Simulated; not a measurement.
Structure: a 7-atom cell of SrLaAlO4 (I4mm) from a materials database, at its r2SCAN minimum. The symmetry is I4mm (No. 107, tetragonal); a = 3.766 Å, c = 12.510 Å in the conventional setting, 12.67 Å³ an atom. Sr is surrounded by 9 O at 2.47–2.68 Å; La is surrounded by 9 O at 2.45–2.67 Å; Al is surrounded by 6 O at 1.89–2.08 Å; O is surrounded by 1 Al at 2.08 Å and 1 Sr at 2.47 Å and 4 La at 2.67 Å; O is surrounded by 1 Al at 1.96 Å and 1 La at 2.45 Å and 4 Sr at 2.68 Å; O is surrounded by 2 Al at 1.89 Å and 2 La at 2.55 Å and 2 Sr at 2.62 Å.

```
Sr La Al O
1.0
    -1.88295    1.88295    6.25524
     1.88295   -1.88295    6.25524
     1.88295    1.88295   -6.25524
Sr La Al O
1 1 1 4
Direct
  0.64207 0.64207 0.00000
  0.35832 0.35832 0.00000
  0.00561 0.00561 0.00000
  0.83932 0.83932 0.00000
  0.16261 0.16261 0.00000
  0.99603 0.49603 0.50000
  0.49603 0.99603 0.50000
```

The questions ask for values computed with a plane-wave code on this geometry. No spin polarisation and no zero-point or thermal motion.

Given (10×10×10 mesh): The LDA gap is indirect, 2.97 eV (k = (-1/8, 0.120, 1/8) to M), below the direct gap of 3.16 eV at M.

Q: Estimate the gap with PBE on 10×10×10.

A: With PBE the valence top lies at S₀–Γ (0.50 of the way from S₀) and the conduction bottom at M, 3.09 eV higher; the smallest vertical gap, at M, is 3.28 eV. The gap differs by +0.12 eV from LDA's.

Q: What does HSE06 give for the gap (6×6×6 mesh)?

A: HSE06 gives an indirect gap of 4.56 eV, from k = (-1/8, 0.120, 1/8) to M; the least direct gap is 4.77 eV at M. The gap differs by +1.59 eV from LDA's.

Q: How does the gap change from LDA to DDH-PBE0 (6×6×6)?

A: The DDH-PBE0 gap is indirect, 5.13 eV (k = (-1/8, 0.120, 1/8) to M), below the direct gap of 5.35 eV at M. The share of exact exchange is 0.232. The gap differs by +2.16 eV from LDA's.

Q: How does the gap change from LDA to PBE0 (6×6×6)?

A: PBE0 gives an indirect gap of 5.30 eV, from k = (-1/8, 0.120, 1/8) to M; the least direct gap is 5.51 eV at M. The gap differs by +2.33 eV from LDA's.

Q: How strongly does the crystal screen a field with clamped ions (PBE)?

A: The clamped-ion dielectric constant comes out as 4.29 along x and y, 4.37 along z. Born charges, averaged over directions: Sr +2.54, La +4.08, Al +3.00, O -2.50 to -2.35 e.

The runs are scalar-relativistic, without spin-orbit coupling.

Where an edge lies off the special points, it is a point of the mesh or the k point where a search put PBE's edge or least direct gap, reused for the other functionals, whose own edges may lie a little apart; PBE's own value is read along its path and can be a few hundredths of an eV high.

Coordinates of k points refer to the reciprocal vectors of the primitive cell of the runs.

Time and hardware: 8 timed runs behind this (inputs of 7 atoms) took 16 s to 8.2 min of wall time each (median 2 min), on 2 threads of AMD EPYC 7R13 (Zen 3), plus one NVIDIA H100 GPU for 3 of the runs. Of these: LDA single point, 16 s on 2 threads; PBE band structure, 16 s on 2 threads; PBE relaxation, 44 s on 2 threads; r2SCAN relaxation, 1.7 min on 2 threads; PBE0 single point, 2.4 min on one NVIDIA H100 GPU, with 2 threads; HSE06 single point, 2.5 min on one NVIDIA H100 GPU, with 2 threads. This isn't a like-for-like benchmark. The hosts were shared with other jobs. The program was a development build.
